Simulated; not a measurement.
# EuGe2: the effect of starting spin order

Crystal: EuGe2.

```
Eu Ge
1.0
     4.35825    0.00000    0.00000
    -2.17913    3.77436    0.00000
     0.00000    0.00000    4.29063
Eu Ge
1 2
Direct
  0.00000 0.00000 0.00000
  0.33333 0.66667 0.48427
  0.66667 0.33333 0.51573
```

The cell comes from a database or a generator and needn't be the stable form of this composition.

Alike in all runs:

```yaml
Program: an electronic-structure code
Task: single point
Functional: PBE
Potentials_or_basis: built-in PAW
Cutoff: "420 eV (not typed: the program's choice for these potentials)"
k_mesh: 7 × 7 × 6
Occupations: fermi-dirac, width 0.05 eV
```

```csv
starting spin order,spin,starting moments,energy over the lowest run (meV/atom),pressure (GPa),final net moment (μB),final largest site moment (μB)
spin off,no spin polarisation,-,?,?,?,?
fm,"collinear spin, ferromagnetic start","[7.0, 0.0, 0.0] μB",0.0,0.7,6.92,6.73
random,"collinear spin, random start","[-2.73, 0.0, 0.0] μB",0.0,0.7,-6.92,6.73
```

Question: What does the run with starting spin order spin off give?

Answer: Energy over the lowest run 2316.7 meV/atom; pressure -2.8 GPa; final net moment 0.00 μB; final largest site moment 0.00 μB.

Timing: 3 timed runs behind this (PBE single point; inputs of 3 atoms) took 6 to 10 s of wall time each, on 2 threads of Arm Neoverse V2. Launch command: `dft run input.yaml --threads 2 --pin off --max-ram 5632MiB --backend cpu --events-out ev --progress --plain --runs-dir out`. The hosts were shared with other jobs. The program was a development build.
